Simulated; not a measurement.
Crystal: Co3Sn2S2.

```
CELL_PARAMETERS angstrom
2.67869 1.54655 4.37580
-2.67869 1.54655 4.37580
0.00000 -3.09309 4.37580
ATOMIC_POSITIONS crystal
Sn 0.00000 0.00000 0.00000
Sn 0.50000 0.50000 0.50000
Co 0.00000 0.50000 0.00000
Co 0.50000 0.00000 0.00000
Co 0.00000 0.00000 0.50000
S 0.71700 0.71700 0.71700
S 0.28300 0.28300 0.28300
```

Base run:

* Program: an electronic-structure code
* Functional: PBEsol
* Potentials or basis: built-in PAW
* Cutoff: 420 eV (not typed: the program's choice for these potentials)
* k mesh: 6 × 6 × 6
* Occupations: fermi-dirac, width 0.05 eV
* Spin: no spin polarisation

Its results: band gap on the k mesh none (metal or under the smearing width); pressure -5.6 GPa; largest force 0.749 eV/Å.

**Question.** The run is repeated on the same cell with these changes: spin from no spin polarisation to collinear spin, antiferromagnetic start. What comes out?

**Answer.** Band gap on the k mesh none (metal or under the smearing width); pressure -5.4 GPa; net moment 0.93 μB per cell; site moments Sn -0.01, -0.00; Co +0.32; S +0.01 μB; largest force 0.754 eV/Å.

Caveats: the PAW data sets come from PBE, with cores solved anew for the run's functional, which leaves a small shift of forces and pressure; the starting moments weren't kept (some runs).

Of two timed runs behind this (PBEsol single point; inputs of 7 atoms), the shorter took 3.2 s of wall time and the longer 23 s, on 4 threads of Arm Neoverse V2. Launch command: `dft run input.yaml --threads 4 --pin off --max-ram 11264MiB --backend cpu --events-out ev --progress --plain --runs-dir out`. The hosts were shared, and the program was a development build.
